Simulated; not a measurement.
Field gradients at the nuclei of TlBiTe2

```xyz
4
Lattice="2.2764 1.3143 7.9638 -2.2764 1.3143 7.9638 0.0000 -2.6286 7.9638" Properties=species:S:1:pos:R:3 pbc="T T T"
Tl    0.0000    0.0000   11.9457
Bi    0.0000    0.0000    0.0000
Te    0.0000    0.0000   17.6955
Te    0.0000    0.0000    6.1959
```

Atom numbers follow the list: Tl1, Bi2, Te3, Te4.

Structure from Materials Project entry mp-27438 (possibly hypothetical), not relaxed further.

All numbers are computed: DFT, PBEsol, all-electron PAW with datasets made for the crystal, scalar-relativistic; DFT, PBEsol, PAW with the program's default frozen-core files, scalar-relativistic.

For the crystal-made all-electron datasets (AE datasets): a Γ-centred 8×8×8 k mesh, Fermi–Dirac smearing of 0.03 eV, cutoff 240 eV (chosen by the program for this cell), no spin polarisation. PAW takes a cutoff of 420 eV at this cell (files made with PBE, cores remade for this functional). The runs share mesh, smearing and spin set-up.

Spin–orbit coupling is left out, which moves gradients at and beside heavy atoms by some per cent and at worst by a factor of two.

Vzz is the principal value of largest size of the traceless field-gradient tensor, in 10²¹ V/m², and η = (Vxx − Vyy)/Vzz with |Vzz| ≥ |Vyy| ≥ |Vxx|.

| site | site symmetry | Vzz (η), AE datasets | Vzz (η), PAW |
| --- | --- | --- | --- |
| Tl1 | -3m | -4.87 (η = 0.00) | -4.74 (η = 0.00) |
| Bi2 | -3m | -1.74 (η = 0.00) | -1.78 (η = 0.00) |
| Te3 | 3m | -1.45 (η = 0.00) | -1.43 (η = 0.00) |

The Cartesian tensor at Tl1 from AE datasets, in 10²¹ V/m²:

```
 2.44  0.00  0.00
 0.00  2.44  0.00
 0.00  0.00 -4.87
```

Time and hardware: of two timed runs behind this (inputs of 4 atoms), the shorter took 51 s of wall time and the longer 53 s, on one thread (processor not recorded). The program was a development build.
